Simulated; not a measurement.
Elastic constants of TiH₂ at 10 GPa (stress–strain coefficients): input and output

Computed with DFT LDA, scalar-relativistic, plane waves, PAW.

Launched with:
```bash
dft run input.yaml --threads 1 --pin off --max-ram 3072MiB --backend cpu --events-out ev --progress --plain --runs-dir out
```

Input (bare energies are in eV):
```yaml
crystal:
  lattice:
    - [-1.5078362343, 1.5078362343, 2.1323810297]
    - [1.5078362343, -1.5078362343, 2.1323810297]
    - [1.5078362343, 1.5078362343, -2.1323810297]
  atoms:
    - { symbol: Ti, position: [0.0, 0.0, 0.0] }
    - { symbol: H, position: [0.75, 0.25, 0.5] }
    - { symbol: H, position: [0.25, 0.75, 0.5] }
basis:
  ecutwfc: 420
kpoints:
  mp_grid: { grid: [20, 20, 20] }
hamiltonian:
  xc: lda
scf:
  occupations: { method: fermi_dirac, width: 0.15 }
output:
  forces: true
  stress: true
  eigenvalues: true
elastic:
  mode: relaxed_ion
  amplitude: 0.005
  stencil: two_point
```

From the output:
```
--- Elastic constants: 4 strain directions × 2 members + reference (group order 16) ---
  dense FFT box of the reference and of every strained cell: 24×24×24
  strains applied: 11, 33, 23, 12; error gains: componentwise 1.00 (the most a stress slope's error grows in a printed constant), spectral 1.41 (1 for all six strains in a standard setting)
  C = ∂σ_k/∂η_j (tension-positive GPa; Voigt order 11 22 33 23 13 12):
       230.606    167.158    193.589      0.000      0.000     -0.000
       167.158    230.606    193.589     -0.000      0.000     -0.000
       193.554    193.554    204.167     -0.000      0.000      0.000
         0.000      0.000      0.000     31.732      0.000      0.000
         0.000      0.000      0.000      0.000     31.732      0.000
         0.000      0.000      0.000      0.000      0.000      5.298
  reference stress σ⁰ (GPa):    -10.000    -10.000    -10.000      0.000      0.000     -0.000
  C* (energy form; C + prestress term) asymmetry max|C*_kj − C*_jk| = 3.426e-2 GPa — a small one proves nothing (zero by symmetry where the batch's group is 432, −43m or m−3m); a large one is finite-difference/SCF noise where every solve ...
  moduli (Voigt/Reuss/Hill, GPa): K = 197.11/197.11/197.11   G = 21.16/10.60/15.88   E = 46.38   ν = 0.461
  mechanically stable: yes (min eigenvalue of sym C = 5.30 GPa)
  strain η (Voigt 11):  stress-route row diagonal C_11 = 230.61 GPa, energy-path curvature d²(F+E_count+ΔE)/dδ²/Ω₀ = 230.51 GPa
         δ    σ_11 (GPa) F (eV) n_scf n_hpsi n_pw
    -5.000e-3     -11.1565       -2483.3883877       2  126716    388   relax 3 steps, max|allowed force component| 3.35e-9 eV/Å
     5.000e-3      -8.8504       -2483.4004863       2  124307    392   relax 3 steps, max|allowed force component| 5.03e-9 eV/Å
  strain η (Voigt 33):  stress-route row diagonal C_33 = 204.17 GPa, energy-path curvature d²(F+E_count+ΔE)/dδ²/Ω₀ = 204.10 GPa
         δ    σ_33 (GPa) F (eV) n_scf n_hpsi n_pw
    -5.000e-3     -11.0232       -2483.3884297       7  134139    388   relax 0 steps, max|allowed force component| 2.53e-19 eV/Å
     5.000e-3      -8.9815       -2483.4005261       6  116619    392   relax 0 steps, max|allowed force component| 2.17e-19 eV/Å
  strain η (Voigt 23):  stress-route row diagonal C_44 = 31.73 GPa, energy-path curvature d²(F+E_count+ΔE)/dδ²/Ω₀ = 36.63 GPa
         δ    σ_23 (GPa) F (eV) n_scf n_hpsi n_pw
    -5.000e-3      -0.1587       -2483.3947295       2  224930    388   relax 3 steps, max|allowed force component| 3.36e-6 eV/Å
     5.000e-3       0.1587       -2483.3947295       2  225495    388   relax 3 steps, max|allowed force component| 2.60e-6 eV/Å
  strain η (Voigt 12):  stress-route row diagonal C_66 = 5.30 GPa, energy-path curvature d²(F+E_count+ΔE)/dδ²/Ω₀ = 10.23 GPa
         δ    σ_12 (GPa) F (eV) n_scf n_hpsi n_pw
    -5.000e-3      -0.0265       -2483.3947693       7  234128    389   relax 0 steps, max|allowed force component| 1.45e-19 eV/Å
     5.000e-3       0.0265       -2483.3947693       5  196209    389   relax 0 steps, max|allowed force component| 1.08e-18 eV/Å
```

It took 4.8 min on 1 thread of Arm Neoverse V2, with other jobs on the host, peak memory 0.81 GiB.

In a metal, frequencies and elastic constants depend on the k mesh and the smearing, soft modes and shear constants most. Other phases may be more stable at this pressure.

The least eigenvalue is 5.3 GPa; in a metal on this mesh the verdict on stability isn't firm within about 20 GPa or a tenth of the bulk modulus.